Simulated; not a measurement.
## Random displacements in InAs

These are results of DFT PBEsol, scalar-relativistic, plane waves, PAW, not measurements. Cutoff 420 eV, Γ-centred 10×10×10 k-points, Gaussian smearing of 0.15 eV. No spin polarisation. Energies are free energies at this smearing, counted from the undisturbed cell; pressure is positive in compression.

The undisturbed cell (relaxed at this level):

```
In As
1.0
     6.08747    0.00000    0.00000
     0.00000   -6.08747    0.00000
     0.00000    0.00000   -6.08747
In As
4 4
Direct
  0.00000 0.00000 0.00000
  0.50000 0.50000 0.00000
  0.50000 0.00000 0.50000
  0.00000 0.50000 0.50000
  0.75000 0.75000 0.75000
  0.25000 0.25000 0.75000
  0.25000 0.75000 0.25000
  0.75000 0.25000 0.25000
```

The atoms are displaced (Å, in the unstrained cell):

| atom | ux | uy | uz |
| --- | --- | --- | --- |
| In1 | -0.381 | -0.093 | -0.221 |
| In2 | -0.002 | -0.111 | -0.430 |
| In3 | 0.014 | -0.035 | 0.338 |
| In4 | 0.099 | -0.550 | -0.534 |
| As5 | 0.366 | 0.117 | -0.072 |
| As6 | -0.274 | 0.191 | 0.191 |
| As7 | 0.494 | -0.170 | 0.219 |
| As8 | -0.316 | 0.652 | 0.509 |

Strain (Voigt, engineering shear): (0.0274, -0.0169, 0.0333, -0.0157, 0.0422, 0.0143).

(1) What are the energy change, the stress and the forces?

Results:

(1) ΔE = 1880.9 meV/atom; stress (xx, yy, zz, yz, xz, xy; compression positive) (29.25, 17.95, 17.02, 17.23, 18.86, 14.28) GPa.
| atom | Fx (eV/Å) | Fy | Fz |
| --- | --- | --- | --- |
| In1 | 16.29 | 6.82 | 8.48 |
| In2 | 4.09 | 6.46 | 4.78 |
| In3 | 0.85 | -2.24 | -7.04 |
| In4 | 12.78 | 8.37 | 10.29 |
| As5 | -13.39 | -7.15 | -9.18 |
| As6 | 0.79 | -0.45 | -0.32 |
| As7 | -8.21 | -2.21 | -0.55 |
| As8 | -13.20 | -9.59 | -6.48 |

Cost: 1 run of about 10 core-minutes, on Oxide Virtual Turin-like Processor (Zen 5) (shared hosts).